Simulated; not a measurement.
# YB2 under changes of volume

One of the cells (12.123 Å³/atom); the others are scaled copies at fixed shape and fractional positions:

```xyz
3
Lattice="3.3042 0.0000 0.0000 -1.6521 2.8615 0.0000 0.0000 0.0000 3.8465" Properties=species:S:1:pos:R:3 pbc="T T T"
Y     0.0000    0.0000    0.0000
B     1.6521    0.9538    1.9232
B     0.0000    1.9077    1.9232
```

| Quantity | Value |
| --- | --- |
| Program | unnamed code |
| Functional | PBE |
| Potentials or basis | built-in PAW |
| Cutoff | 420 eV (not typed: the program's choice for these potentials) |
| k mesh | 9 × 9 × 7 |
| Occupations | fermi-dirac, width 0.05 eV |
| Spin | no spin polarisation |

```csv
volume (Å³/atom),energy over the lowest point (meV/atom),pressure (GPa)
11.396,22.88,11.0
11.638,?,?
11.880,1.97,3.1
12.123,0.00,-0.4
12.365,2.97,-3.5
12.608,10.43,-6.3
12.850,21.99,-8.9
```

Problem. What does the run at 11.638 Å³/atom give?

Solution. Energy over the lowest point 9.42 meV/atom; pressure 6.8 GPa.

Worked out: A Birch-Murnaghan fit of order 3 (a polynomial in V^(-2/3)) to the other rows has its minimum at 12.09 Å³/atom with B0 = V·E''(V) = 165 GPa and B' = 3.9 at fixed shape and positions, which overstates the stiffness. It gives 9.42 meV/atom at 11.638 Å³/atom, against the run's 9.42, and -dE/dV = 6.9 GPa, against 6.8.

Energies are extrapolated to zero smearing.

Timing: 7 timed runs behind this (PBE single point; inputs of 3 atoms) took 1.2 to 1.9 s of wall time each (median 1.3 s), on 2 threads of Intel Xeon at 2.7 GHz. Launch command: `dft run input.yaml --threads 2 --pin off --max-ram 5120MiB --backend cpu --events-out ev --progress --plain --runs-dir out`. The hosts were shared with other jobs. The program was a development build.
